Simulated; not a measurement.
# A run on FePt$_{3}$ that went wrong

Someone meant to compute FePt$_{3}$ with PBE, plane waves and PAW and wrote this input.

```yaml
crystal:
  lattice:
    - [2.044739928, 0.0, 0.0]
    - [0.0, 2.044739928, 0.0]
    - [0.0, 0.0, 2.044739928]
  atoms:
    - { symbol: Fe, position: [0.0, 0.0, 0.0], spin: 3.6 }
    - { symbol: Pt, position: [0.0, 0.5, 0.5], spin: 0.42 }
    - { symbol: Pt, position: [0.5, 0.0, 0.5], spin: 0.42 }
    - { symbol: Pt, position: [0.5, 0.5, 0.0], spin: 0.42 }
basis:
  ecutwfc: 420
kpoints:
  mp_grid: { grid: [12, 12, 12] }
hamiltonian:
  xc: pbe
scf:
  occupations: { method: gaussian, width: 0.1 }
  max_iter: 83
output:
  forces: true
  stress: true
  eigenvalues: true
  populations: true
magnetization:
  spin_polarized: true
```

Command:

```bash
dft run input.yaml --threads 1 --pin off --max-ram 2560MiB --backend cpu --events-out ev --progress --plain --runs-dir out
```

The program printed (HF is the Harris–Foulkes energy, dr2 the density residual in eV):

```text
Pseudopotential: Fe, paw, valence charge 16, recommended cutoff 420 eV (normal)
Pseudopotential: Pt, paw, valence charge 18, recommended cutoff 420 eV (normal)
Crystal: 4 atoms, lattice volume = 8.549 Å³
Basis set: ecut = 420 eV, 171 PW (Γ), exchange–correlation on 30×30×30 points (8 copies of the dense FFT grid, shifted against one another)
Bands: 45, of which v1, the nominal top of the filled ones, is band 35 counted from 1 (34 counted from 0)
Symmetry: 48 space group operations
Space group: Pm-3m (ITA 221), of the structure as read, at distance tolerance 2.0e-5 Å
k-points: 84 of 1728
Initial density: superposition of atomic densities
Starting moments: Σ|m| = 4.86 μB on 4 of 4 sites
SCF iter   1: HF=-40321.824293 eV  Δρ=9.27e-1 (↑4.51e-1 ↓9.27e-1) dr2=2.98e1  dr2_m=1.85e1  M=0.103 μB ∫|m|=0.136 μB
SCF iter   2: HF=-40575.838577 eV  Δρ=6.17e-1 (↑3.27e-1 ↓6.17e-1) dr2=1.22e1  dr2_m=9.10e0  M=0.185 μB ∫|m|=0.185 μB
SCF iter   3: HF=-40991.324208 eV  Δρ=2.48e-1 (↑1.57e-1 ↓2.48e-1) dr2=6.07e0  dr2_m=3.51e-1  M=0.030 μB ∫|m|=0.032 μB
SCF iter   4: HF=-41056.897839 eV  Δρ=6.04e-2 (↑6.04e-2 ↓4.93e-2) dr2=3.12e-1  dr2_m=4.68e-3  M=0.001 μB ∫|m|=0.004 μB
   ...
SCF iter  10: HF=-41067.269163 eV  Δρ=2.95e-4 (↑2.91e-4 ↓2.95e-4) dr2=1.65e-5  dr2_m=8.16e-10  M=-0.000 μB ∫|m|=0.000 μB
SCF iter  11: HF=-41067.269238 eV  Δρ=4.19e-6 (↑4.19e-6 ↓3.62e-6) dr2=1.55e-9  dr2_m=4.95e-11  M=-0.000 μB ∫|m|=0.000 μB
SCF iter  12: F=-41067.269238 eV  HF=-41067.269238 eV  Δρ=2.50e-6 (↑2.49e-6 ↓2.50e-6) dr2=1.56e-9  dr2_m=1.46e-12  M=0.000 μB ∫|m|=0.000 μB
Error: refused after 12 iterations: one_centre_occupation = 3.01e0 (threshold 2.00e0); read on the Pt atom at site 2 (counted from 0), in its partial waves of l = 1. The loop had accepted its state. The figure is how many electrons the atom's PAW partial-wave expansion lays in one spin orbital inside its sphere …
```

Question: Which fault does the input hold?
A. Lattice vectors converted from bohr twice
B. Spin-orbit coupling without non-collinear spin
C. A functional's name that the program doesn't know
D. An unconverged density accepted at the iteration limit
E. A key that the program doesn't know

Answer: A. Every length is 0.529 of its true value, so the cell is crushed to 15 % of its volume. The cure is the vectors in angstrom.

The change to the input (which also takes the iteration limit of the reference run):

```diff
 crystal:
   lattice:
-    - [2.044739928, 0.0, 0.0]
-    - [0.0, 2.044739928, 0.0]
-    - [0.0, 0.0, 2.044739928]
+    - [3.864, 0.0, 0.0]
+    - [0.0, 3.864, 0.0]
+    - [0.0, 0.0, 3.864]
   atoms:
-    - { symbol: Fe, position: [0.0, 0.0, 0.0], spin: 3.6 }
-    - { symbol: Pt, position: [0.0, 0.5, 0.5], spin: 0.42 }
-    - { symbol: Pt, position: [0.5, 0.0, 0.5], spin: 0.42 }
-    - { symbol: Pt, position: [0.5, 0.5, 0.0], spin: 0.42 }
+    - { symbol: Fe, position: [0.0, 0.0, 0.0], spin: 3.64 }
+    - { symbol: Pt, position: [0.0, 0.5, 0.5], spin: 0.47 }
+    - { symbol: Pt, position: [0.5, 0.0, 0.5], spin: 0.47 }
+    - { symbol: Pt, position: [0.5, 0.5, 0.0], spin: 0.47 }
 scf:
-  max_iter: 83
```

With the mended input the run converges and gives a pressure of 9.20 GPa, no gap, site moments (μB) Fe +3.27, Pt +0.38 (×3).

The mended run took 36 s on 1 thread of Intel(R) Xeon(R) Processor @ 2.70GHz, with other jobs on the host, peak memory 0.61 GiB.